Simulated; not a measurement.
The system is MoS2.

```
Mo S
1.0
     3.16900    0.00000    0.00000
    -1.58450    2.74443    0.00000
     0.00000    0.00000   12.32400
Mo S
2 4
Direct
  0.66667 0.33333 0.75000
  0.33333 0.66667 0.25000
  0.66667 0.33333 0.37700
  0.33333 0.66667 0.87700
  0.66667 0.33333 0.12300
  0.33333 0.66667 0.62300
```

* Program: an electronic-structure code
* Task: relaxation of cell and atoms
* Functional: RPBE
* Dispersion: D3(BJ)
* Potentials or basis: built-in PAW
* Cutoff: 420 eV (not typed: the program's choice for these potentials)
* k mesh: 10 × 10 × 3
* Occupations: fermi-dirac, width 0.05 eV
* Spin: no spin polarisation

At the start: volume 17.86 Å³/atom.

Q: How do energy, volume and symmetry change on relaxing?

A: It ends after 8 steps and the volume is 14.49 Å³/atom (-18.9 %); space group P6_3/mmc (No. 194, to 0.05 Å).

The path:
```
step  energy change (eV)  largest force (eV/Å)  volume (Å³)
   1              0.0000                0.5337       107.18
   2             -0.6917                0.1295        95.90
   3             -0.8610                0.2069        89.36
   4             -0.8810                0.0350        84.96
   5             -0.8935                0.3182        86.86
   6             -0.9035                0.0250        86.94
   7             -0.9035                0.0001        86.92
   8             -0.9001                0.0001        86.92
```

Final structure:
```cif
data_structure
_symmetry_space_group_name_H-M 'P 1'
_symmetry_Int_Tables_number 1
_cell_length_a 2.9898
_cell_length_b 2.9898
_cell_length_c 11.2279
_cell_angle_alpha 90.000
_cell_angle_beta 90.000
_cell_angle_gamma 120.000
_cell_volume 86.92
loop_
_atom_site_label
_atom_site_type_symbol
_atom_site_fract_x
_atom_site_fract_y
_atom_site_fract_z
_atom_site_occupancy
Mo1 Mo 0.66667 0.33333 0.75000 1
Mo2 Mo 0.33333 0.66667 0.25000 1
S1 S 0.66667 0.33333 0.39181 1
S2 S 0.33333 0.66667 0.89181 1
S3 S 0.66667 0.33333 0.10819 1
S4 S 0.33333 0.66667 0.60819 1
```

Caveat: the volume moved by over 15 %; the plane-wave basis is chosen anew once the cell has moved, so the energies of steps on either side of that aren't comparable; the volume moved by -19 % from the deposited cell, more than functionals usually miss; the PAW data sets come from PBE, with cores solved anew for the run's functional, which leaves a small shift of forces and pressure.

Timing: the RPBE+D3(BJ) cell relaxation behind this (6 atoms in its input) took 79 s of wall time on 2 threads of Intel Xeon at 2.5 GHz (Skylake/Cascade Lake), with a peak memory of 0.45 GiB. Command: `dft run input.yaml --threads 2 --pin off --max-ram 5632MiB --backend cpu --events-out ev --progress --plain --runs-dir out`. The host was shared with other jobs. The program was a development build.
